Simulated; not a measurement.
A crystal relaxed with r2SCAN in a plane-wave code has space group R3m:H (No. 160) and a = 2.865 Å, c = 15.867 Å.

```json
{"atom": "Na", "site": "3a", "x": "0.6667", "y": "0.3333", "z": "0.1641"}
{"atom": "Co", "site": "3a", "x": "0.0000", "y": "0.0000", "z": "0.0007"}
{"atom": "Xx", "site": "3a", "x": "0.3333", "y": "0.6667", "z": "0.2711"}
{"atom": "Xx", "site": "3a", "x": "0.3333", "y": "0.6667", "z": "0.0632"}
```

The r2SCAN gap is indirect, 1.77 eV (k = (0.323, -1/2, -1/2) to k = (0.161, 0.422, 0.422)), below the direct gap of 1.85 eV at k = (0.161, 0.422, 0.422). HSE06 gives an indirect gap of 4.08 eV, from k = (0.323, -1/2, -1/2) to k = (0.161, 0.422, 0.422); the least direct gap is 4.22 eV at k = (1/4, -1/2, -1/2). The PBE0 gap is indirect, 4.86 eV (k = (0.323, -1/2, -1/2) to k = (0.161, 0.422, 0.422)), below the direct gap of 5.00 eV at k = (0.200, 0.400, 0.400). Meshes: r2SCAN 10×10×10, HSE06 8×8×8, PBE0 8×8×8. r2SCAN's ε∞ is 6.5 along x and y, 3.4 along z.

Task: Which element is Xx?
A. O
B. Te
C. S
D. Se

Result: A. Xx is O: NaCoO2 (R3m) from a database structure. Na has 6 O at 2.30–2.37 Å; Co has 6 O at 1.93 Å; O has 3 Co at 1.93 Å and 3 Na at 2.37 Å; O has 3 Co at 1.93 Å and 3 Na at 2.30 Å.

Calculated for a static, non-magnetic cell.

Where an edge lies off the special points, it is a point of the mesh or the k point where a search put PBE's edge or least direct gap, reused for the other functionals, whose own edges may lie a little apart.

Coordinates of k points refer to the reciprocal vectors of the primitive cell of the runs.

Run times: 8 timed runs behind this (inputs of 4 atoms) needed 1.8 s to 2.1 min of wall time each (median 11 s), on 2 threads of AMD EPYC 9R45 (Zen 5). Among them: PBE band structure, 2.2 s; r2SCAN single point, 4 s; PBE relaxation, 8.2 s; r2SCAN relaxation, 15 s; PBE0 single point, 2 min; HSE06 single point, 2.1 min. Each time covers all that its run computed. The hosts were shared, so the times are rough. The program was a development build.
